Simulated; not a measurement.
Input and command of a calculation (plane waves; scalar-relativistic PAW potentials unless the input names others):

```yaml
crystal:
  lattice:
    - [4.10353722, 0.0, 0.0]
    - [-2.05176861, 3.5537674779, 0.0]
    - [2.05176861, 1.1845891593, 9.3130285466]
  atoms:
    - { symbol: Bi, position: [0.1974797686, 0.5987398843, 0.2037803471], spin: 2.0 }
    - { symbol: Bi, position: [0.8025202314, 0.4012601157, 0.7962196529] }
    - { symbol: Se, position: [0.0, 0.0, 0.0] }
    - { symbol: Se, position: [0.5811501168, 0.7905750584, 0.6282748248] }
    - { symbol: Se, position: [0.4188498832, 0.2094249416, 0.3717251752] }
basis:
  ecutwfc: 420
kpoints:
  mp_grid: { grid: [9, 9, 4] }
hamiltonian:
  xc: lda
scf:
  occupations: { method: gaussian, width: 0.1 }
  max_iter: 60
output:
  forces: true
  eigenvalues: true
  stress: true
```

```bash
dft run input.yaml --threads 4 --pin off --max-ram 8192MiB --backend cpu --events-out ev --progress --plain --runs-dir out
```

Problem. Will this input run?

Solution. The program refuses it, because of a moment without spin polarisation (crystal.atoms[0].spin: not typed → 2.0). Without that key it is accepted.

Abridged log:
```
Error: inconsistent input (magnetization.spin_polarized): false but per-atom `spin:`, `per_species`, `initial_magnetization`, `magnetic_field`, or `spin_locking` is set
```